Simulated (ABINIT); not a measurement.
# WC in ABINIT: the effect of functional

The system is WC.

```xyz
2
Lattice="0.0000 2.1927 2.1927 2.1927 0.0000 2.1927 2.1927 2.1927 0.0000" Properties=species:S:1:pos:R:3 pbc="T T T"
W     0.0000    0.0000    0.0000
C     2.1927    2.1927    2.1927
```

Measurements of this composition are mostly on another form, of space group No. 187.

Alike in all runs:

| Property | Result |
| --- | --- |
| Program | ABINIT 10.8.3 (patched build) |
| Task | single point |
| Potentials or basis | JTH PAW PBE v2.0 |
| Cutoff | 626 eV |
| k mesh | 10 × 10 × 10 |
| Occupations | fermi-dirac, width 0.05 eV |
| Spin | no spin polarisation |

```tsv
functional	pressure (GPa)
LDA	-15.2
PBEsol	-9.5
RPBE	3.1
BLYP	11.8
AM05	-11.8
r2SCAN	-3.1
SCAN	-8.1
revPBE	1.9
PW91	?
WC	-7.7
```

Question: What does the run with functional PW91 give?

Answer: Pressure -0.6 GPa.

Caveats: the PAW data sets were made with another functional, which shifts forces and pressure a little.

Runs at the PBE level aren't shown here.

Run times: 10 timed runs behind this (inputs of 2 atoms) took 24 to 90 s of wall time each (median 32 s), on one thread of Arm Neoverse V1. For example: LDA single point, 24 s; r2SCAN single point, 90 s. Launch command: `abinit run.abi > log 2>&1`. Each time covers all that its run computed. The hosts were shared with other jobs.
